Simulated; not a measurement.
## Relaxing Be₃N₂

Method: DFT PBE, scalar-relativistic, plane waves, PAW. Cutoff 420 eV, Γ-centred k mesh, Gaussian smearing, no spin polarisation in the final step.

This is the end of a relaxation of cell and atoms.

```yaml
crystal:
  lattice:
    - [-4.07595, 4.07595, 4.07595]
    - [4.07595, -4.07595, 4.07595]
    - [4.07595, 4.07595, -4.07595]
  atoms:
    - { symbol: Be, position: [0.50586, 0.76550, 0.53177] }
    - { symbol: Be, position: [0.24036, 0.76627, 0.73450] }
    - { symbol: Be, position: [0.97409, 0.96823, 0.73373] }
    - { symbol: Be, position: [0.96823, 0.73373, 0.97409] }
    - { symbol: Be, position: [0.52591, 0.25964, 0.99414] }
    - { symbol: Be, position: [0.53177, 0.50586, 0.76550] }
    - { symbol: Be, position: [0.76550, 0.53177, 0.50586] }
    - { symbol: Be, position: [0.73450, 0.24036, 0.76627] }
    - { symbol: Be, position: [0.25964, 0.99414, 0.52591] }
    - { symbol: Be, position: [0.73373, 0.97409, 0.96823] }
    - { symbol: Be, position: [0.99414, 0.52591, 0.25964] }
    - { symbol: Be, position: [0.76627, 0.73450, 0.24036] }
    - { symbol: Be, position: [0.49414, 0.23450, 0.46823] }
    - { symbol: Be, position: [0.75964, 0.23373, 0.26550] }
    - { symbol: Be, position: [0.02591, 0.03177, 0.26627] }
    - { symbol: Be, position: [0.03177, 0.26627, 0.02591] }
    - { symbol: Be, position: [0.47409, 0.74036, 0.00586] }
    - { symbol: Be, position: [0.46823, 0.49414, 0.23450] }
    - { symbol: Be, position: [0.23450, 0.46823, 0.49414] }
    - { symbol: Be, position: [0.26550, 0.75964, 0.23373] }
    - { symbol: Be, position: [0.74036, 0.00586, 0.47409] }
    - { symbol: Be, position: [0.26627, 0.02591, 0.03177] }
    - { symbol: Be, position: [0.00586, 0.47409, 0.74036] }
    - { symbol: Be, position: [0.23373, 0.26550, 0.75964] }
    - { symbol: N, position: [0.22904, 0.75000, 0.97904] }
    - { symbol: N, position: [0.97904, 0.22904, 0.75000] }
    - { symbol: N, position: [0.25000, 0.52096, 0.27096] }
    - { symbol: N, position: [0.52096, 0.27096, 0.25000] }
    - { symbol: N, position: [0.75000, 0.97904, 0.22904] }
    - { symbol: N, position: [0.27096, 0.25000, 0.52096] }
    - { symbol: N, position: [0.77096, 0.25000, 0.02096] }
    - { symbol: N, position: [0.02096, 0.77096, 0.25000] }
    - { symbol: N, position: [0.75000, 0.47904, 0.72904] }
    - { symbol: N, position: [0.47904, 0.72904, 0.75000] }
    - { symbol: N, position: [0.25000, 0.02096, 0.77096] }
    - { symbol: N, position: [0.72904, 0.75000, 0.47904] }
    - { symbol: N, position: [0.50000, 0.00000, 0.50000] }
    - { symbol: N, position: [0.00000, 0.50000, 0.50000] }
    - { symbol: N, position: [0.00000, 0.00000, 0.00000] }
    - { symbol: N, position: [0.50000, 0.50000, 0.00000] }
```

The zero of energy is the elements' standard structures at the same level (N₂ as a molecule); no fitted shifts are applied.

Q: What space group does it have?

A: Ia-3 (No. 206). Conventional cell: a = 8.152 Å. Around Be lie 4 N at 1.70–1.79 Å; N on Wyckoff site d (12 atoms of the primitive cell) is coordinated by 6 Be at 1.70–1.79 Å; N on Wyckoff site a (4 atoms of the primitive cell) is coordinated by 6 Be at 1.75 Å.

Q: What is its formation energy per atom?

A: -1.053 eV/atom.

Q: Is it a metal?

A: No, the gap on the 4×4×4 mesh is 3.33 eV.

The final run used a 4×4×4 mesh on its 40-atom cell and 0.02 eV smearing.

Cost: 2 runs of about 1 core-minutes in all, on Intel Xeon 6975P-C (Granite Rapids) (shared hosts).